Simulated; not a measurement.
**Ni on a Ga site in GaP**

Theory: DFT PBE, scalar-relativistic, plane waves, PAW. Run with 420 eV cutoff, 2×2×2 k-mesh, Gaussian smearing of 0.01 eV, collinear spin.

Host crystal, relaxed:

```
Ga P
1.0
     3.88110    0.00000    0.00000
    -1.94055    3.36113    0.00000
     0.00000    0.00000    6.39383
Ga P
2 2
Direct
  0.66667 0.33333 0.49995
  0.33333 0.66667 0.99995
  0.66667 0.33333 0.87405
  0.33333 0.66667 0.37405
```

Supercell of 16 atoms, rows in host cell vectors: 0 0 -1; 0 -2 0; -2 0 0. Atoms relax at the host's cell, keeping the symmetry that the supercell leaves at the site. The cell is small, so energies carry finite-size errors of tenths of an eV. The host's Kohn–Sham gap is 1.29 eV. Atoms are taken from and returned to the elements' standard states. Charged cells are corrected for image charges with the computed static dielectric tensor (mean 12.4) and aligned with the host's potential at far atoms (alignment terms reach 0.16 eV; the program doubts the alignment in some charges, where it is up to 0.16 eV). No band-filling term is added, and the Fermi level counts from the host's valence band top.

Starting moments were lost in some runs.

Defect: Ni on a Ga site at (0.667, 0.333, 0.500) of the host cell.

Q: What is the formation energy of the neutral defect?

A: 1.09 eV.

Q: Does the neutral defect carry a moment, and how do its surroundings relax?

A: It changes the cell's moment by 0.25 μB (a fraction, from partly filled bands). The nearest neighbours before are 3 P at 2.38 Å, 1 P at 2.39 Å; after relaxation the atoms near the site are 1 P at 2.22 Å, 3 P at 2.23 Å; the largest move is 0.17 Å.

Q: Charges +1, 0, -1 were computed. Which is stable where in the gap?

A: Among the charges computed the stable one is 0 at the valence band top, changing to -1 at 0.44 eV. In charge +1 the extra carrier would gain by moving to a band edge of the host, so it isn't bound in the gap. In charge +1, 0, -1 the cell has partly filled bands: a level of the defect may be part filled, the carrier may sit in the host's bands, or levels may cross between the k points, so transitions that involve it are doubtful. Levels between neighbouring charges: (+1/0) -0.37 eV, (0/-1) 0.44 eV.

Cost: 7 of the runs behind this took 2.5 to 47 s of wall time each (median 26 s), on 1 to 4 threads of Arm Neoverse V1 (where recorded). Among them: PBE single point, 2.5 s on 4 threads; PBE relaxation (3 runs), 26 to 47 s each on 4 threads. Launch command of the longest: `dft run input.yaml --threads 4 --pin off --max-ram 10240MiB --backend cpu --events-out ev --progress --plain --runs-dir out`. The times give a sense of scale, and aren't a controlled comparison. Some machines were shared with other jobs. The program was a development build.
